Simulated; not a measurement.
CaZn5: competing structures

Theory: DFT PBE, scalar-relativistic, plane waves, PAW. Settings: cutoff 420 eV, Γ-centred meshes no coarser than 0.19 Å⁻¹ for metals and 0.3 Å⁻¹ for insulators (2π included), Gaussian smearing.

All energies are static (0 K, no zero-point motion). The comparison covers the computed candidates alone. The k mesh leaves about 4 meV/atom of noise in metals. No run is spin-polarised.

```json
{"#": "1", "started from": "database cell", "space group": "P6/mmm (No. 191)", "atoms": "6", "V (Å³/atom)": "17.8", "ΔE (meV/atom)": "0", "gap on mesh (eV)": "0.00"}
{"#": "2", "started from": "sites of a reported Be5Au cell", "space group": "F-43m (No. 216)", "atoms": "6", "V (Å³/atom)": "18.1", "ΔE (meV/atom)": "113", "gap on mesh (eV)": "0.00"}
```

The lowest structure: Space group P6/mmm (No. 191), hexagonal, a = 5.395 Å, c = 4.232 Å. Ca is coordinated by 6 Zn at 3.11 Å and 12 Zn at 3.43 Å; Zn on Wyckoff site g (3 atoms of the primitive cell) is coordinated by 8 Zn at 2.63–2.70 Å; around Zn on Wyckoff site c (2 atoms of the primitive cell) lie 6 Zn at 2.63 Å, 3 Zn at 3.11 Å and 3 Ca at 3.11 Å. Its energy against the elements is -0.23 eV/atom. The zero of energy is the lowest elemental structures computed at the same level; no fitted shifts are applied.

```
Ca Zn
1.0
     5.39456    0.00000    0.00000
    -2.69728    4.67183    0.00000
     0.00000    0.00000    4.23240
Ca Zn
1 5
Direct
  0.00000 0.00000 0.00000
  0.50000 0.00000 0.50000
  0.50000 0.50000 0.50000
  0.00000 0.50000 0.50000
  0.33333 0.66667 0.00000
  0.66667 0.33333 0.00000
```

The second: Space group F-43m (No. 216), cubic, a = 7.567 Å. Ca is coordinated by 16 Zn at 3.14–3.28 Å; around Zn on Wyckoff site e (4 atoms of the primitive cell) lie 6 Zn at 2.68 Å, 3 Ca at 3.14 Å and 3 Zn at 3.14 Å; Zn on Wyckoff site d (1 atom of the primitive cell) has 12 Zn at 3.14 Å and 4 Ca at 3.28 Å.

Run times: 6 of the runs behind this took 4 s to 3.1 min of wall time each (median 28 s), on 1 to 2 threads of Arm Neoverse V1 (where recorded). Launch command of the longest: `dft run input.yaml --threads 1 --pin off --max-ram 2560MiB --backend cpu --events-out ev --progress --plain --runs-dir out`. Some hosts were shared, and the program was a development build.
